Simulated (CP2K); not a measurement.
**TiRh in CP2K: the effect of functional**

TiRh:

```
CELL_PARAMETERS angstrom
2.98800 0.00000 0.00000
0.00000 2.98800 0.00000
0.00000 0.00000 3.35000
ATOMIC_POSITIONS crystal
Rh 0.00000 0.00000 0.00000
Ti 0.50000 0.50000 0.50000
```

Alike in all runs:

* Program: CP2K 2026.2
* Potentials or basis: POTENTIAL_UZH Rh GTH-PBE-q17, Ti GTH-PBE-q12; TZVP-MOLOPT-PBE-GTH basis
* Density cutoff: 9184 eV
* k mesh: 9 × 9 × 8
* Occupations: fermi-dirac, width 0.05 eV
* Spin: no spin polarisation

Problem. One run gave: pressure 4.0 GPa. Which functional did it use?
A. PBEsol
B. revPBE
C. vdW-DF2
D. r2SCAN
E. OLYP

Solution. B.

```tsv
functional	pressure (GPa)
LDA	-10.6
PBEsol	-5.8
revPBE	4.0
OLYP	-0.4
vdW-DF2	13.2
r2SCAN	-2.6
```

Caveats: the potentials were made for another functional, which shifts forces and pressure; the basis of atomic orbitals isn't converged, which shifts pressures, moduli and gaps.

Runs at the PBE level aren't shown here.

Timing: 6 timed runs behind this (inputs of 2 atoms) needed 1.7 to 3.7 min of wall time each (median 1.7 min), on one thread of Arm Neoverse V2. The hosts were shared, so the times are rough.
